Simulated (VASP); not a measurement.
Co2N: single point with PBE+U

The system is Co2N.

```
CELL_PARAMETERS angstrom
4.34430 0.00000 0.00000
0.00000 4.60560 0.00000
0.00000 0.00000 2.85350
ATOMIC_POSITIONS crystal
Co 0.73900 0.67500 0.00000
Co 0.23900 0.82500 0.50000
Co 0.26100 0.32500 0.00000
Co 0.76100 0.17500 0.50000
N 0.00000 0.00000 0.00000
N 0.50000 0.50000 0.50000
```

| Item | Value |
| --- | --- |
| Program | VASP 6.6.1 |
| Task | single point |
| Functional | PBE |
| Potentials or basis | VASP PAW PBE potentials, release 64 (Co, N) |
| Cutoff | 520 eV |
| k mesh | 3 × 3 × 4 |
| Occupations | fermi-dirac, width 0.05 eV |
| Spin | collinear spin, typed start |
| Starting moments | [3.0, 3.0, 3.0, 3.0, 0.0, 0.0] μB |
| Hubbard terms | Co d U = 3.32 eV |

```json
{
  "Pressure": "22.7 GPa",
  "Largest force": "0.330 eV/Å",
  "Band gap on the k mesh": "none (metal or under the smearing width)",
  "Net moment": "9.22 μB per cell",
  "Site moments": "Co +2.21; N +0.25 μB",
  "Valence electrons inside the program's atomic spheres": "Co 8.38; N 3.78"
}
```

Forces on the atoms (eV/Å):
```
Co   0.296  0.145  0.000
Co   0.296 -0.145  0.000
Co  -0.296 -0.145  0.000
Co  -0.296  0.145  0.000
N    0.000  0.000  0.000
N    0.000  0.000  0.000
```

Stress tensor (GPa, compression positive):
```
22.15  0.00  0.00
 0.00 26.59  0.00
 0.00  0.00 19.39
```

Levels at points of the mesh, in eV from the Fermi level:
Spin up:
```csv
k point,band 24,band 25,band 26,band 27,band 28,band 29,band 30,band 31,band 32,band 33
"(0.00, 0.00, 0.00)",-1.84,-1.21,-0.85,-0.49,-0.30,1.18,1.72,8.36,8.47,9.40
"(0.00, 0.00, 0.50)",-2.21,-1.19,-1.19,-0.67,-0.67,4.82,4.82,5.78,5.78,7.63
```
Spin down:
```csv
k point,band 16,band 17,band 18,band 19,band 20,band 21
"(0.00, 0.00, 0.00)",-1.11,-0.75,-0.61,-0.30,0.00,0.26
"(0.00, 0.00, 0.50)",-1.08,-0.14,-0.14,0.30,0.30,1.21
```

Eigenvalues of the final occupation matrices:
```
    site  spin  trace               eigenvalues
site 1 d     1   4.79  0.92 0.95 0.96 0.97 0.98
site 1 d     2   2.62  0.16 0.34 0.48 0.80 0.83
site 2 d     1   4.79  0.92 0.95 0.96 0.97 0.98
site 2 d     2   2.62  0.16 0.34 0.48 0.80 0.83
site 3 d     1   4.79  0.92 0.95 0.96 0.97 0.98
site 3 d     2   2.62  0.16 0.34 0.48 0.80 0.83
site 4 d     1   4.79  0.92 0.95 0.96 0.97 0.98
site 4 d     2   2.62  0.16 0.34 0.48 0.80 0.83
```

Wall time 84 s on 1 thread of Intel(R) Xeon(R) Platinum 8488C (Sapphire Rapids), with other jobs on the host, peak memory 0.2 GiB.

Caveat: the k mesh is coarse (spacing up to 0.55 Å⁻¹), so the values aren't converged. The state reached can hang on the start; a lower one may exist.
